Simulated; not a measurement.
The system is Pd.

```
Pd
1.0
     0.00000    1.94650    1.94650
     1.94650    0.00000    1.94650
     1.94650    1.94650    0.00000
Pd
1
Direct
  0.00000 0.00000 0.00000
```

Program: an electronic-structure code. Alike in all runs: potentials or basis all-electron LAPW, scalar-relativistic; no spin polarisation; cell as given; k mesh 12 × 12 × 12; basis error allowed 0.001 eV/atom.

Q: Order these runs on this cell by their pressure, lowest first.
A. level revPBE; cutoff (eV) 267; smearing fermi-dirac 0.05 eV
B. level PBE; cutoff (eV) 266; smearing gaussian 0.019 eV
C. level r2SCAN; cutoff (eV) 266; smearing fermi-dirac 0.05 eV
D. level BLYP; cutoff (eV) 266; smearing fermi-dirac 0.05 eV

A: C (2.1 GPa), B (6.8 GPa), A (10.3 GPa), D (18.1 GPa).

Caveats: so large a pressure means that the cell lies far from this level's equilibrium, or that cutoff or potentials fall short (some runs).

Not every run made on this cell is shown here.

Wall-clock times: revPBE band structure, 7.5 s; BLYP band structure, 8 s; r2SCAN band structure, 8.7 s; PBE single point, 9.7 s. They ran on one thread of various Arm Neoverse processors. Each time covers all that its run computed. The hosts were shared, so the times are rough. The program was a development build.
